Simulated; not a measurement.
Runs of the program on Au. It takes space group Cmcm (No. 63, orthorhombic). Conventional cell: a = 2.823 Å, b = 5.112 Å, c = 4.893 Å, α = 90.00°, β = 90.00°, γ = 90.00°. Around Au (site symmetry m2m) lie 12 Au at 2.82 to 2.97 Å. This isn't the form of Au at room conditions, which is fcc.

```tsv
task	level	potentials or basis	spin	k mesh	cutoff (eV)	basis error allowed	pressure (GPa)	V0 of scaled cells (Å³/atom)	B0 (GPa)	largest force (eV/Å)
equation of state	PBEsol	all-electron LAPW, scalar-relativistic	off	11 × 11 × 6	-	0.0005 eV/atom	-	17.07	172	-
equation of state	r2SCAN	all-electron LAPW, scalar-relativistic	off	11 × 11 × 6	-	0.001 eV/atom	-	(c)	(b)	-
equation of state	PBEsol	all-electron LAPW, scalar-relativistic	off	11 × 11 × 6	-	0.001 eV/atom	-	17.07	172	-
band structure	LDA	all-electron LAPW, scalar-relativistic	off	11 × 11 × 6	261	0.001 eV/atom	-9.6	-	-	0.01
band structure	PBEsol	all-electron LAPW, relativistic spinors	SOC, no magnetisation	8 × 8 × 4	261	0.001 eV/atom	-6.3	-	-	0.01
band structure	r2SCAN	all-electron LAPW, scalar-relativistic	off	11 × 11 × 6	261	0.001 eV/atom	(a)	-	-	0.01
single point	PBEsol	all-electron LAPW, scalar-relativistic	off	11 × 11 × 6	261	0.001 eV/atom	-5.3	-	-	0.02
band structure	PBEsol	all-electron LAPW, scalar-relativistic	off	8 × 8 × 4	261	0.001 eV/atom	-4.8	-	-	0.01
```

Alike in all rows: cell as given; smearing fermi-dirac 0.05 eV.

Question: Fill in the values left out.

Answer: (a) -0.4; (b) 152; (c) 17.61.

Caveats: the cell was scaled at fixed shape and fractional positions, which overstates the stiffness of a crystal with free parameters, most of all of layers and chains (some runs); the k mesh is thin for a metal, which can move the energy by tens of meV per atom (some runs).

Not every run made on this cell is shown here.

Wall times with 2 atoms in the input: PBEsol single point, 52 s; LDA band structure, 77 s; PBEsol band structure, 91 s; r2SCAN band structure, 1.7 min; PBEsol equation of state (2 runs), 5.8 to 12 min each; PBEsol band structure with spin-orbit coupling, 12 min; r2SCAN equation of state, 15 min. They ran on one thread of various AMD EPYC, Arm Neoverse and Intel Xeon processors. This isn't a like-for-like benchmark. The hosts were shared, so the times are rough. The program was a development build.
